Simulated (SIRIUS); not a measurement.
# CuI (Marshite) (F-43m) in SIRIUS: further runs, part 3 of 5

SIRIUS 7.12.0.

## 5. Equation of state, PBEsol, 27.86 Å³/atom

sirius.json reads:

```json
{
  "control": {
    "processing_unit": "cpu",
    "std_evp_solver_name": "lapack",
    "gen_evp_solver_name": "lapack",
    "verbosity": 2,
    "print_forces": false,
    "ortho_rf": true,
    "use_second_variation": true,
    "rmt_max": 3.0,
    "num_bands_to_print": 24,
    "save_wf": true
  },
  "parameters": {
    "electronic_structure_method": "full_potential_lapwlo",
    "xc_functionals": ["XC_GGA_X_PBE_SOL", "XC_GGA_C_PBE_SOL"],
    "core_relativity": "dirac",
    "valence_relativity": "none",
    "num_fv_states": 31,
    "smearing": "gaussian",
    "smearing_width": 0.0018374661,
    "pw_cutoff": 20,
    "gk_cutoff": 3.79,
    "lmax_apw": 12,
    "lmax_rho": 8,
    "lmax_pot": 8,
    "num_mag_dims": 0,
    "auto_rmt": 0,
    "ngridk": [8, 8, 8],
    "shiftk": [0, 0, 0],
    "num_dft_iter": 80,
    "energy_tol": 1e-07,
    "density_tol": 1e-05,
    "use_symmetry": true
  },
  "settings": {"tol_ne": 1e-10},
  "iterative_solver": {"type": "exact"},
  "mixer": {"type": "anderson", "beta": 0.5, "max_history": 8},
  "unit_cell": {
    "lattice_vectors": [[0.0, 5.7287047468, 5.7287047468], [5.7287047468, 0.0, 5.7287047468], [5.7287047468, 5.7287047468, 0.0]],
    "atom_types": ["Cu", "I"],
    "atom_files": {"Cu": "Cu.json", "I": "I.json"},
    "atoms": {"Cu": [[4.54725, 4.54725, 4.54725]], "I": [[0.0, 0.0, 0.0]]},
    "atom_coordinate_units": "A"
  }
}
```

Cu.json reads:

```json
{
  "name": "copper",
  "symbol": "Cu",
  "number": 29,
  "mass": 63.546,
  "rmin": 1e-06,
  "rmt": 2.32,
  "nrmt": 800,
  "rinf": 15.61,
  "core": "1s2s2p",
  "valence": [
    {"basis": [{"enu": -0.05, "dme": 0, "n": 0, "auto": 0}, {"enu": -0.05, "dme": 1, "n": 0, "auto": 0}]},
    {"l": 0, "n": 1, "basis": [{"enu": 0.05, "dme": 0, "n": 0, "auto": 0}]},
    {"l": 1, "n": 2, "basis": [{"enu": 0.05, "dme": 0, "n": 0, "auto": 0}]},
    {"l": 2, "n": 3, "basis": [{"enu": 0.05, "dme": 0, "n": 0, "auto": 0}]},
    {"l": 3, "n": 4, "basis": [{"enu": 0.05, "dme": 0, "n": 0, "auto": 0}]}
  ],
  "lo": [
    {"l": 0, "basis": [{"enu": 0.05, "dme": 0, "n": 0, "auto": 0}, {"enu": 0.05, "dme": 1, "n": 0, "auto": 0}]},
    {
      "l": 0,
      "basis": [{"enu": -3.9559, "dme": 0, "n": 3, "auto": 1}, {"enu": -3.9559, "dme": 1, "n": 3, "auto": 1}]
    },
    {
      "l": 0,
      "basis": [{"enu": -3.9559, "dme": 1, "n": 3, "auto": 1}, {"enu": 0.05, "dme": 0, "n": 0, "auto": 0}]
    },
    {"l": 0, "basis": [{"enu": 0.05, "dme": 0, "n": 0, "auto": 0}, {"enu": 3.0227, "dme": 0, "n": 0, "auto": 0}]},
    {"l": 1, "basis": [{"enu": 0.05, "dme": 0, "n": 0, "auto": 0}, {"enu": 0.05, "dme": 1, "n": 0, "auto": 0}]},
    {
      "l": 1,
      "basis": [{"enu": -2.4153, "dme": 0, "n": 3, "auto": 1}, {"enu": -2.4153, "dme": 1, "n": 3, "auto": 1}]
    },
    {
      "l": 1,
      "basis": [{"enu": -2.4153, "dme": 1, "n": 3, "auto": 1}, {"enu": 0.05, "dme": 0, "n": 0, "auto": 0}]
    },
    {"l": 1, "basis": [{"enu": 0.05, "dme": 0, "n": 0, "auto": 0}, {"enu": 3.4685, "dme": 0, "n": 0, "auto": 0}]},
    {"l": 2, "basis": [{"enu": 0.05, "dme": 0, "n": 0, "auto": 0}, {"enu": 0.05, "dme": 1, "n": 0, "auto": 0}]},
    {"l": 2, "basis": [{"enu": 0.05, "dme": 1, "n": 0, "auto": 0}, {"enu": 0.05, "dme": 2, "n": 0, "auto": 0}]},
    {"l": 2, "basis": [{"enu": 0.05, "dme": 0, "n": 0, "auto": 0}, {"enu": 2.9483, "dme": 0, "n": 0, "auto": 0}]},
    {"l": 3, "basis": [{"enu": 0.05, "dme": 0, "n": 0, "auto": 0}, {"enu": 0.05, "dme": 1, "n": 0, "auto": 0}]},
    {"l": 3, "basis": [{"enu": 0.05, "dme": 0, "n": 0, "auto": 0}, {"enu": 3.2828, "dme": 0, "n": 0, "auto": 0}]}
  ],
  "free_atom": [... radial grid and density of the free atom, the start of the SCF ...]
}
```

I.json reads:

```json
{
  "name": "iodine",
  "symbol": "I",
  "number": 53,
  "mass": 126.90447,
  "rmin": 1e-06,
  "rmt": 2.46,
  "nrmt": 800,
  "rinf": 13.27,
  "core": "1s2s2p3s3p3d",
  "valence": [
    {"basis": [{"enu": -0.05, "dme": 0, "n": 0, "auto": 0}, {"enu": -0.05, "dme": 1, "n": 0, "auto": 0}]},
    {"l": 0, "n": 1, "basis": [{"enu": -0.0905, "dme": 0, "n": 0, "auto": 0}]},
    {"l": 1, "n": 2, "basis": [{"enu": 0.05, "dme": 0, "n": 0, "auto": 0}]},
    {"l": 2, "n": 3, "basis": [{"enu": 0.05, "dme": 0, "n": 0, "auto": 0}]},
    {"l": 3, "n": 4, "basis": [{"enu": 0.05, "dme": 0, "n": 0, "auto": 0}]}
  ],
  "lo": [
    {
      "l": 0,
      "basis": [{"enu": -0.0905, "dme": 0, "n": 0, "auto": 0}, {"enu": -0.0905, "dme": 1, "n": 0, "auto": 0}]
    },
    {
      "l": 0,
      "basis": [{"enu": -0.0905, "dme": 1, "n": 0, "auto": 0}, {"enu": -0.0905, "dme": 2, "n": 0, "auto": 0}]
    },
    {
      "l": 0,
      "basis": [{"enu": -6.2848, "dme": 0, "n": 4, "auto": 1}, {"enu": -6.2848, "dme": 1, "n": 4, "auto": 1}]
    },
    {
      "l": 0,
      "basis": [{"enu": -0.0905, "dme": 0, "n": 0, "auto": 0}, {"enu": 1.8925, "dme": 0, "n": 0, "auto": 0}]
    },
    {"l": 1, "basis": [{"enu": 0.05, "dme": 0, "n": 0, "auto": 0}, {"enu": 0.05, "dme": 1, "n": 0, "auto": 0}]},
    {
      "l": 1,
      "basis": [{"enu": -4.3567, "dme": 0, "n": 4, "auto": 1}, {"enu": -4.3567, "dme": 1, "n": 4, "auto": 1}]
    },
    {
      "l": 1,
      "basis": [{"enu": -4.3567, "dme": 1, "n": 4, "auto": 1}, {"enu": 0.05, "dme": 0, "n": 0, "auto": 0}]
    },
    {"l": 1, "basis": [{"enu": 0.05, "dme": 0, "n": 0, "auto": 0}, {"enu": 3.0905, "dme": 0, "n": 0, "auto": 0}]},
    {"l": 2, "basis": [{"enu": 0.05, "dme": 0, "n": 0, "auto": 0}, {"enu": 0.05, "dme": 1, "n": 0, "auto": 0}]},
    {
      "l": 2,
      "basis": [{"enu": -1.5362, "dme": 0, "n": 4, "auto": 1}, {"enu": -1.5362, "dme": 1, "n": 4, "auto": 1}]
    },
    {
      "l": 2,
      "basis": [{"enu": -1.5362, "dme": 1, "n": 4, "auto": 1}, {"enu": 0.05, "dme": 0, "n": 0, "auto": 0}]
    },
    {"l": 2, "basis": [{"enu": 0.05, "dme": 0, "n": 0, "auto": 0}, {"enu": 3.4871, "dme": 0, "n": 0, "auto": 0}]},
    {"l": 3, "basis": [{"enu": 0.05, "dme": 0, "n": 0, "auto": 0}, {"enu": 0.05, "dme": 1, "n": 0, "auto": 0}]},
    {"l": 3, "basis": [{"enu": 0.05, "dme": 0, "n": 0, "auto": 0}, {"enu": 2.9253, "dme": 0, "n": 0, "auto": 0}]}
  ],
  "free_atom": [... radial grid and density of the free atom, the start of the SCF ...]
}
```

sirius_start.json reads:

```json
{
  "control": {
    "processing_unit": "cpu",
    "std_evp_solver_name": "lapack",
    "gen_evp_solver_name": "lapack",
    "verbosity": 1,
    "print_forces": false,
    "ortho_rf": true,
    "use_second_variation": true,
    "rmt_max": 3.0,
    "num_bands_to_print": 24,
    "save_wf": false
  },
  "parameters": {
    "electronic_structure_method": "full_potential_lapwlo",
    "xc_functionals": ["XC_LDA_X", "XC_LDA_C_PW"],
    "core_relativity": "dirac",
    "valence_relativity": "none",
    "num_fv_states": 31,
    "smearing": "fermi_dirac",
    "smearing_width": 0.0055123983,
    "pw_cutoff": 20,
    "gk_cutoff": 3.03,
    "lmax_apw": 12,
    "lmax_rho": 8,
    "lmax_pot": 8,
    "num_mag_dims": 0,
    "auto_rmt": 0,
    "ngridk": [3, 3, 3],
    "shiftk": [0, 0, 0],
    "num_dft_iter": 30,
    "energy_tol": 0.01,
    "density_tol": 0.05,
    "use_symmetry": true
  },
  "settings": {"tol_ne": 1e-10},
  "iterative_solver": {"type": "exact"},
  "mixer": {"type": "anderson", "beta": 0.5, "max_history": 8},
  "unit_cell": {
    "lattice_vectors": [[0.0, 5.7287047468, 5.7287047468], [5.7287047468, 0.0, 5.7287047468], [5.7287047468, 5.7287047468, 0.0]],
    "atom_types": ["Cu", "I"],
    "atom_files": {"Cu": "Cu.json", "I": "I.json"},
    "atoms": {"Cu": [[4.54725, 4.54725, 4.54725]], "I": [[0.0, 0.0, 0.0]]},
    "atom_coordinate_units": "A"
  }
}
```

The run is started by

```console
$ OMP_NUM_THREADS=1 sirius.scf --input=sirius_start.json --output=start.json
$ OMP_NUM_THREADS=1 sirius.scf --input=sirius.json --output=output.json --task=1
```

Wall time 1.7 min (1 thread of Arm Neoverse V1, shared host); peak memory 0.6 GiB.

Results (log left out):

| Item | Value |
| --- | --- |
| Free energy | -238500.8575 eV |
| Band gap on the k mesh | 2.01 eV, direct |
| All electrons inside the program's atomic spheres | I 50.39; Cu 28.01 (radii Cu 2.32, I 2.46 bohr) |

Caveat: relativity is left out for the valence states, which matters for the heavier elements; spin-orbit coupling is left out, which moves the levels of the heavy elements.

## 6. Equation of state, PBEsol, 28.42 Å³/atom (volume scaled by 1.02)

sirius.json: that of step 5 with these lines changed.

```diff
@@ -39,6 +39,6 @@
   "unit_cell": {
-    "lattice_vectors": [[0.0, 5.7287047468, 5.7287047468], [5.7287047468, 0.0, 5.7287047468], [5.7287047468, 5.7287047468, 0.0]],
+    "lattice_vectors": [[0.0, 5.7666442944, 5.7666442944], [5.7666442944, 0.0, 5.7666442944], [5.7666442944, 5.7666442944, 0.0]],
     "atom_types": ["Cu", "I"],
     "atom_files": {"Cu": "Cu.json", "I": "I.json"},
-    "atoms": {"Cu": [[4.54725, 4.54725, 4.54725]], "I": [[0.0, 0.0, 0.0]]},
+    "atoms": {"Cu": [[4.577365116, 4.577365116, 4.577365116]], "I": [[0.0, 0.0, 0.0]]},
     "atom_coordinate_units": "A"
```

Cu.json reads:

```json
{
  "name": "copper",
  "symbol": "Cu",
  "number": 29,
  "mass": 63.546,
  "rmin": 1e-06,
  "rmt": 2.32,
  "nrmt": 800,
  "rinf": 15.61,
  "core": "1s2s2p",
  "valence": [
    {"basis": [{"enu": -0.06, "dme": 0, "n": 0, "auto": 0}, {"enu": -0.06, "dme": 1, "n": 0, "auto": 0}]},
    {"l": 0, "n": 1, "basis": [{"enu": 0.04, "dme": 0, "n": 0, "auto": 0}]},
    {"l": 1, "n": 2, "basis": [{"enu": 0.04, "dme": 0, "n": 0, "auto": 0}]},
    {"l": 2, "n": 3, "basis": [{"enu": 0.04, "dme": 0, "n": 0, "auto": 0}]},
    {"l": 3, "n": 4, "basis": [{"enu": 0.04, "dme": 0, "n": 0, "auto": 0}]}
  ],
  "lo": [
    {"l": 0, "basis": [{"enu": 0.04, "dme": 0, "n": 0, "auto": 0}, {"enu": 0.04, "dme": 1, "n": 0, "auto": 0}]},
    {
      "l": 0,
      "basis": [{"enu": -3.9659, "dme": 0, "n": 3, "auto": 1}, {"enu": -3.9659, "dme": 1, "n": 3, "auto": 1}]
    },
    {
      "l": 0,
      "basis": [{"enu": -3.9659, "dme": 1, "n": 3, "auto": 1}, {"enu": 0.04, "dme": 0, "n": 0, "auto": 0}]
    },
    {"l": 0, "basis": [{"enu": 0.04, "dme": 0, "n": 0, "auto": 0}, {"enu": 3.0127, "dme": 0, "n": 0, "auto": 0}]},
    {"l": 1, "basis": [{"enu": 0.04, "dme": 0, "n": 0, "auto": 0}, {"enu": 0.04, "dme": 1, "n": 0, "auto": 0}]},
    {
      "l": 1,
      "basis": [{"enu": -2.4253, "dme": 0, "n": 3, "auto": 1}, {"enu": -2.4253, "dme": 1, "n": 3, "auto": 1}]
    },
    {
      "l": 1,
      "basis": [{"enu": -2.4253, "dme": 1, "n": 3, "auto": 1}, {"enu": 0.04, "dme": 0, "n": 0, "auto": 0}]
    },
    {"l": 1, "basis": [{"enu": 0.04, "dme": 0, "n": 0, "auto": 0}, {"enu": 3.4585, "dme": 0, "n": 0, "auto": 0}]},
    {"l": 2, "basis": [{"enu": 0.04, "dme": 0, "n": 0, "auto": 0}, {"enu": 0.04, "dme": 1, "n": 0, "auto": 0}]},
    {"l": 2, "basis": [{"enu": 0.04, "dme": 1, "n": 0, "auto": 0}, {"enu": 0.04, "dme": 2, "n": 0, "auto": 0}]},
    {"l": 2, "basis": [{"enu": 0.04, "dme": 0, "n": 0, "auto": 0}, {"enu": 2.9383, "dme": 0, "n": 0, "auto": 0}]},
    {"l": 3, "basis": [{"enu": 0.04, "dme": 0, "n": 0, "auto": 0}, {"enu": 0.04, "dme": 1, "n": 0, "auto": 0}]},
    {"l": 3, "basis": [{"enu": 0.04, "dme": 0, "n": 0, "auto": 0}, {"enu": 3.2728, "dme": 0, "n": 0, "auto": 0}]}
  ],
  "free_atom": [... radial grid and density of the free atom, the start of the SCF ...]
}
```

I.json reads:

```json
{
  "name": "iodine",
  "symbol": "I",
  "number": 53,
  "mass": 126.90447,
  "rmin": 1e-06,
  "rmt": 2.46,
  "nrmt": 800,
  "rinf": 13.27,
  "core": "1s2s2p3s3p3d",
  "valence": [
    {"basis": [{"enu": -0.06, "dme": 0, "n": 0, "auto": 0}, {"enu": -0.06, "dme": 1, "n": 0, "auto": 0}]},
    {"l": 0, "n": 1, "basis": [{"enu": -0.1004, "dme": 0, "n": 0, "auto": 0}]},
    {"l": 1, "n": 2, "basis": [{"enu": 0.04, "dme": 0, "n": 0, "auto": 0}]},
    {"l": 2, "n": 3, "basis": [{"enu": 0.04, "dme": 0, "n": 0, "auto": 0}]},
    {"l": 3, "n": 4, "basis": [{"enu": 0.04, "dme": 0, "n": 0, "auto": 0}]}
  ],
  "lo": [
    {
      "l": 0,
      "basis": [{"enu": -0.1004, "dme": 0, "n": 0, "auto": 0}, {"enu": -0.1004, "dme": 1, "n": 0, "auto": 0}]
    },
    {
      "l": 0,
      "basis": [{"enu": -0.1004, "dme": 1, "n": 0, "auto": 0}, {"enu": -0.1004, "dme": 2, "n": 0, "auto": 0}]
    },
    {
      "l": 0,
      "basis": [{"enu": -6.2948, "dme": 0, "n": 4, "auto": 1}, {"enu": -6.2948, "dme": 1, "n": 4, "auto": 1}]
    },
    {
      "l": 0,
      "basis": [{"enu": -0.1004, "dme": 0, "n": 0, "auto": 0}, {"enu": 1.8825, "dme": 0, "n": 0, "auto": 0}]
    },
    {"l": 1, "basis": [{"enu": 0.04, "dme": 0, "n": 0, "auto": 0}, {"enu": 0.04, "dme": 1, "n": 0, "auto": 0}]},
    {
      "l": 1,
      "basis": [{"enu": -4.3667, "dme": 0, "n": 4, "auto": 1}, {"enu": -4.3667, "dme": 1, "n": 4, "auto": 1}]
    },
    {
      "l": 1,
      "basis": [{"enu": -4.3667, "dme": 1, "n": 4, "auto": 1}, {"enu": 0.04, "dme": 0, "n": 0, "auto": 0}]
    },
    {"l": 1, "basis": [{"enu": 0.04, "dme": 0, "n": 0, "auto": 0}, {"enu": 3.0805, "dme": 0, "n": 0, "auto": 0}]},
    {"l": 2, "basis": [{"enu": 0.04, "dme": 0, "n": 0, "auto": 0}, {"enu": 0.04, "dme": 1, "n": 0, "auto": 0}]},
    {
      "l": 2,
      "basis": [{"enu": -1.5462, "dme": 0, "n": 4, "auto": 1}, {"enu": -1.5462, "dme": 1, "n": 4, "auto": 1}]
    },
    {
      "l": 2,
      "basis": [{"enu": -1.5462, "dme": 1, "n": 4, "auto": 1}, {"enu": 0.04, "dme": 0, "n": 0, "auto": 0}]
    },
    {"l": 2, "basis": [{"enu": 0.04, "dme": 0, "n": 0, "auto": 0}, {"enu": 3.4771, "dme": 0, "n": 0, "auto": 0}]},
    {"l": 3, "basis": [{"enu": 0.04, "dme": 0, "n": 0, "auto": 0}, {"enu": 0.04, "dme": 1, "n": 0, "auto": 0}]},
    {"l": 3, "basis": [{"enu": 0.04, "dme": 0, "n": 0, "auto": 0}, {"enu": 2.9153, "dme": 0, "n": 0, "auto": 0}]}
  ],
  "free_atom": [... radial grid and density of the free atom, the start of the SCF ...]
}
```

sirius_start.json: that of step 5 with these lines changed.

```diff
@@ -39,6 +39,6 @@
   "unit_cell": {
-    "lattice_vectors": [[0.0, 5.7287047468, 5.7287047468], [5.7287047468, 0.0, 5.7287047468], [5.7287047468, 5.7287047468, 0.0]],
+    "lattice_vectors": [[0.0, 5.7666442944, 5.7666442944], [5.7666442944, 0.0, 5.7666442944], [5.7666442944, 5.7666442944, 0.0]],
     "atom_types": ["Cu", "I"],
     "atom_files": {"Cu": "Cu.json", "I": "I.json"},
-    "atoms": {"Cu": [[4.54725, 4.54725, 4.54725]], "I": [[0.0, 0.0, 0.0]]},
+    "atoms": {"Cu": [[4.577365116, 4.577365116, 4.577365116]], "I": [[0.0, 0.0, 0.0]]},
     "atom_coordinate_units": "A"
```

Potentials or basis: all-electron FP-LAPW (no relativity for the valence), apw+lo standard.

The run is started by

```console
$ OMP_NUM_THREADS=1 sirius.scf --input=sirius_start.json --output=start.json
$ OMP_NUM_THREADS=1 sirius.scf --input=sirius.json --output=output.json --task=1
```

Run time: 1.7 min. Hardware: 1 thread of Arm Neoverse V1, shared host; peak memory 0.6 GiB.

It converged, with:

```
Free energy                                       : -238500.8440 eV
Band gap on the k mesh                            : 1.95 eV, direct
All electrons inside the program's atomic spheres : I 50.38; Cu 27.99 (radii Cu 2.32, I 2.46 bohr)
```

Caveat: relativity is left out for the valence states, which matters for the heavier elements; spin-orbit coupling is left out, which moves the levels of the heavy elements.

## 7. Equation of state, PBEsol, 28.97 Å³/atom (volume scaled by 1.04)

sirius.json: that of step 6 with these lines changed.

```diff
@@ -39,6 +39,6 @@
   "unit_cell": {
-    "lattice_vectors": [[0.0, 5.7666442944, 5.7666442944], [5.7666442944, 0.0, 5.7666442944], [5.7666442944, 5.7666442944, 0.0]],
+    "lattice_vectors": [[0.0, 5.804091086, 5.804091086], [5.804091086, 0.0, 5.804091086], [5.804091086, 5.804091086, 0.0]],
     "atom_types": ["Cu", "I"],
     "atom_files": {"Cu": "Cu.json", "I": "I.json"},
-    "atoms": {"Cu": [[4.577365116, 4.577365116, 4.577365116]], "I": [[0.0, 0.0, 0.0]]},
+    "atoms": {"Cu": [[4.6070890991, 4.6070890991, 4.6070890991]], "I": [[0.0, 0.0, 0.0]]},
     "atom_coordinate_units": "A"
```

Cu.json is that of step 6.

I.json is that of step 6.

sirius_start.json: that of step 6 with these lines changed.

```diff
@@ -39,6 +39,6 @@
   "unit_cell": {
-    "lattice_vectors": [[0.0, 5.7666442944, 5.7666442944], [5.7666442944, 0.0, 5.7666442944], [5.7666442944, 5.7666442944, 0.0]],
+    "lattice_vectors": [[0.0, 5.804091086, 5.804091086], [5.804091086, 0.0, 5.804091086], [5.804091086, 5.804091086, 0.0]],
     "atom_types": ["Cu", "I"],
     "atom_files": {"Cu": "Cu.json", "I": "I.json"},
-    "atoms": {"Cu": [[4.577365116, 4.577365116, 4.577365116]], "I": [[0.0, 0.0, 0.0]]},
+    "atoms": {"Cu": [[4.6070890991, 4.6070890991, 4.6070890991]], "I": [[0.0, 0.0, 0.0]]},
     "atom_coordinate_units": "A"
```

The run is started by

```console
$ OMP_NUM_THREADS=1 sirius.scf --input=sirius_start.json --output=start.json
$ OMP_NUM_THREADS=1 sirius.scf --input=sirius.json --output=output.json --task=1
```

Run time: 1.8 min. Hardware: 1 thread of Arm Neoverse V1, shared host; peak memory 0.62 GiB.

The run converged. Its results:

```
Free energy                                       : -238500.8258 eV
Band gap on the k mesh                            : 1.89 eV, direct
All electrons inside the program's atomic spheres : I 50.38; Cu 27.97 (radii Cu 2.32, I 2.46 bohr)
```

Caveat: relativity is left out for the valence states, which matters for the heavier elements; spin-orbit coupling is left out, which moves the levels of the heavy elements.

[end of part 3 of 5]
